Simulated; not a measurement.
# Equilibrium volume of NaH by functional

Space group Fm-3m (No. 225). a = 4.880 Å, b = 4.880 Å, c = 4.880 Å, α = 90.00°, β = 90.00°, γ = 90.00°
```json
{"atom": "Na", "site": "4a", "symmetry": "m-3m", "x": "0.0000", "y": "0.0000", "z": "0.0000"}
{"atom": "H", "site": "4b", "symmetry": "m-3m", "x": "0.5000", "y": "0.0000", "z": "0.0000"}
```

The runs use the primitive cell with vectors (0.000, 2.440, 2.440), (2.440, 0.000, 2.440), (2.440, 2.440, 0.000) Å, to which the k mesh refers.

The structure is cubic, space group Fm-3m (No. 225). The conventional cell has a = 4.880 Å, b = 4.880 Å, c = 4.880 Å, α = 90.00°, β = 90.00°, γ = 90.00°. Around Na (site symmetry m-3m) lie 6 H at 2.44 Å. Around H (site symmetry m-3m) lie 6 Na at 2.44 Å.

The cell is COD entry 9008680, as deposited and not checked against the literature; nothing was relaxed.

All-electron LAPW, scalar-relativistic.

The runs use a Γ-centred 9×9×9 k mesh, Fermi–Dirac smearing of 0.03 eV, basis error target 1 meV/atom, no spin polarisation.

With PBE, a Birch–Murnaghan fit over five volumes gives V0 = 14.11 Å³/atom, B0 = 23.2 GPa and B0′ = 3.72. At the listed cell (14.53 Å³/atom) the functionals give these pressures:

```tsv
functional	P (GPa)
PBE	-0.63
LDA	-2.61
PBEsol	-1.19
r²SCAN	-1.18
```

Taking the stiffness at this cell, B = B0 + B0′P = 20.8 GPa, to hold for all functionals, estimate each one's zero-pressure volume for this shape.

Murnaghan's form from the cell, V0 = V (1 − B0′P/B)^(−1/B0′), gives PBEsol 13.79, r²SCAN 13.80 Å³/atom, against 14.11 for PBE; in length, PBEsol -0.8 %, r²SCAN -0.8 % from PBE. Each functional's own stiffness differs, by 20 to 30 % at times, and the shifts of volume are uncertain by as much. LDA lies too far from zero pressure for this estimate.

A second PBEsol run at V/V(cell) = 1.04 gives -1.89 GPa. Use both PBEsol points to improve its estimate.

The mean modulus over that step is −ΔP/Δln V = 18 GPa. A Murnaghan curve with the same B0′ through both points has B0 = 24 GPa and V0 = 13.74 Å³/atom, which replaces the first estimate of 13.79.

A second r²SCAN run at V/V(cell) = 1.04 gives -1.91 GPa. Use both r²SCAN points to improve its estimate.

The mean modulus over that step is −ΔP/Δln V = 18 GPa. A Murnaghan curve with the same B0′ through both points has B0 = 24 GPa and V0 = 13.76 Å³/atom, which replaces the first estimate of 13.80.

Time and hardware: 10 timed runs behind this (inputs of 2 atoms) took 1.7 to 4.1 s of wall time each (median 1.9 s), on one thread of Arm Neoverse V1 or Intel Xeon Platinum 8488C (Sapphire Rapids). Launch command: `dft run input.yaml --threads 1 --pin off --max-ram 2048MiB --backend cpu --events-out ev --progress --plain --runs-dir out`. The hosts were shared with other jobs. The program was a development build.
